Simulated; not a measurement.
**MgAu: computed DOS**

```
Mg Au
1.0
     3.25900    0.00000    0.00000
     0.00000    3.25900    0.00000
     0.00000    0.00000    3.25900
Mg Au
1 1
Direct
  0.50000 0.50000 0.50000
  0.00000 0.00000 0.00000
```

The cell is COD entry 9008804, as deposited and not checked against the literature; nothing was relaxed.

No spin–orbit coupling, which matters for the heavy atoms here.

Level of theory: DFT, PBE, all-electron LAPW, scalar-relativistic.

Sampling and basis: a Γ-centred 11×11×11 k mesh, Fermi–Dirac smearing of 0.05 eV, basis error target 1 meV/atom, no spin polarisation.

States per eV and cell, averaged over 0.4 eV, from -9.0 to 4.4 eV, with energies (bin centres) from the Fermi level; empty bins are left out. The partial columns, the largest 3 alone, are projections on Löwdin-orthogonalised atomic shells (those that the program's projection atoms carry: the occupied ones and, for some elements, an empty d or f shell; other empty shells have no column), summed over atoms of an element. Weights on diffuse s and p shells depend on that basis and aren't pure angular character.

```tsv
E (eV)	total	Au 5d	Au 6s	Mg 3s
-8.9	0.07	0.00	0.04	0.03
-8.5	0.16	0.00	0.08	0.07
-8.1	0.22	0.01	0.12	0.09
-7.7	0.29	0.02	0.16	0.11
-7.3	0.39	0.05	0.21	0.13
-6.9	0.60	0.13	0.31	0.15
-6.5	0.86	0.33	0.35	0.17
-6.1	2.39	1.76	0.26	0.35
-5.7	3.04	2.74	0.19	0.09
-5.3	4.86	4.47	0.17	0.13
-4.9	4.09	3.92	0.06	0.04
-4.5	5.20	4.99	0.12	0.04
-4.1	3.83	3.52	0.13	0.12
-3.7	1.39	1.08	0.12	0.14
-3.3	0.86	0.56	0.14	0.13
-2.9	0.55	0.22	0.18	0.10
-2.5	0.41	0.13	0.18	0.05
-2.1	0.56	0.17	0.23	0.08
-1.7	0.51	0.12	0.19	0.11
-1.3	0.58	0.11	0.16	0.15
-0.9	0.65	0.09	0.13	0.15
-0.5	0.57	0.07	0.11	0.14
-0.1	0.55	0.05	0.09	0.13
0.3	0.57	0.05	0.10	0.11
0.7	0.54	0.04	0.09	0.10
1.1	0.54	0.03	0.08	0.09
1.5	0.55	0.03	0.09	0.08
1.9	0.55	0.02	0.08	0.09
2.3	0.52	0.02	0.08	0.10
2.7	0.65	0.02	0.10	0.12
3.1	0.55	0.02	0.07	0.10
3.5	0.53	0.01	0.07	0.08
3.9	0.54	0.01	0.06	0.08
4.3	0.78	0.03	0.07	0.23
```

Question: Where is the centre of the filled Au 5d states between -14 eV and the top of the filled states?

Answer: -4.78 eV from the Fermi level.

The run behind this (2 atoms in its input) took 24 s on one thread (processor not recorded). The program was a development build.
